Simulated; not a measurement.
# AlPt3: LAPW beside PAW

The same cell of AlPt3 is computed with all-electron LAPW, PAW on the default files and all-electron PAW on datasets made for the crystal, to set the results side by side.

Program: an electronic-structure code. Level of theory: DFT r²SCAN, scalar-relativistic. These are calculated values, not measurements.

### 1 Starting point

The structure is cubic, space group Pm-3m (No. 221). The conventional cell has a = 3.890 Å, b = 3.890 Å, c = 3.890 Å, α = 90.00°, β = 90.00°, γ = 90.00°. Around Al (site symmetry m-3m) lie 12 Pt at 2.75 Å. Pt (site symmetry 4/mmm) is surrounded by 4 Al at 2.75 Å and 8 Pt at 2.75 Å.

As a file:

```
Al Pt
1.0
     3.88993    0.00000    0.00000
     0.00000    3.88993    0.00000
     0.00000    0.00000    3.88993
Al Pt
1 3
Direct
  0.00000 0.00000 0.00000
  0.00000 0.50000 0.50000
  0.50000 0.50000 0.00000
  0.50000 0.00000 0.50000
```

Structure from a Materials Project entry, not relaxed further.

Atoms are numbered in the order of the input: Al1, Pt2, Pt3, Pt4.

### 2 All-electron LAPW

The input, input.yaml:

```yaml
crystal:
  lattice:
    - [3.88993174, 0.0, 0.0]
    - [0.0, 3.88993174, 0.0]
    - [0.0, 0.0, 3.88993174]
  atoms:
    - { symbol: Al, position: [0.0, 0.0, 0.0] }
    - { symbol: Pt, position: [0.0, 0.5, 0.5] }
    - { symbol: Pt, position: [0.5, 0.5, 0.0] }
    - { symbol: Pt, position: [0.5, 0.0, 0.5] }
kpoints:
  mp_grid: { grid: [9, 9, 9] }
  band_path:
    path:
      - [0.0, 0.0, 0.0]
      - [0.0, 0.5, 0.0]
      - [0.5, 0.5, 0.0]
      - [0.0, 0.0, 0.0]
      - [0.5, 0.5, 0.5]
      - [0.0, 0.5, 0.0]
      - [0.5, 0.5, 0.5]
      - [0.5, 0.5, 0.0]
    npoints: 8
scf:
  occupations: { method: fermi_dirac, width: 0.08 }
hamiltonian:
  xc: r2scan
  pseudopotentials: { kind: all_electron, lapw: { basis_error: 0.001 } }
output:
  forces: true
  stress: true
  eigenvalues: true
  populations: true
  dos: { projected: true, de: 0.2, e_range: [-14, 8] }
```

### 3 PAW on the default files

Changes to input.yaml since step 2:

```diff
@@ -27,3 +27,3 @@
   xc: r2scan
-  pseudopotentials: { kind: all_electron, lapw: { basis_error: 0.001 } }
+  pseudopotentials: { kind: paw }
 output:
@@ -32,3 +32,5 @@
   eigenvalues: true
+  efg: { contact_densities: true }
   populations: true
+  bader: true
   dos: { projected: true, de: 0.2, e_range: [-14, 8] }
```

### 4 All-electron PAW on datasets made for the crystal

Changes to input.yaml since step 3:

```diff
@@ -27,3 +27,3 @@
   xc: r2scan
-  pseudopotentials: { kind: paw }
+  pseudopotentials: { kind: all_electron, datasets: crystal }
 output:
@@ -33,4 +33 @@
   efg: { contact_densities: true }
-  populations: true
-  bader: true
-  dos: { projected: true, de: 0.2, e_range: [-14, 8] }
```

(Steps that only read results are left out.)

**Question.** What will these runs give? Wanted: pressure; gap; Bader charges.

As calculated:

| quantity | value |
| --- | --- |
| pressure | LAPW 0.08, PAW -0.05, crystal datasets 0.10 GPa |
| gap (LAPW) | none |
| Bader charges (PAW) | Al1 +2.17, Pt2 -0.72 e |

The pressure is within half a GPa of zero, so the volume is close to equilibrium at this level. The count of 137 electrons in bands leaves a band partly filled, so there is no gap. Within 0.3 eV of the Fermi level the largest projected share is Pt 5d (88 %). The projection holds only the free atom's occupied shells (Al 3s, Al 3p, Pt 6s, Pt 5d in this range). The field gradient at Pt2, the largest by crystal datasets, is -10.93 by PAW and -11.47 by crystal datasets (10²¹ V/m²), within 5 %. Spin–orbit coupling is left out, which moves gradients at and beside heavy atoms by some per cent and at worst by a factor of two. In pressure, PAW differs from LAPW by -0.13 GPa. The price, with the outputs that each input asks for: 2.4 min for LAPW against 39 s for PAW, about 4 to one. Spin-orbit coupling is left out, though the cell holds Pt; in elements this heavy it can shift bands and gaps by tenths of an eV.

Timing: 3 timed runs behind this (inputs of 4 atoms) took 39 s to 2.4 min of wall time each, on one thread (processor not recorded). The program was a development build.
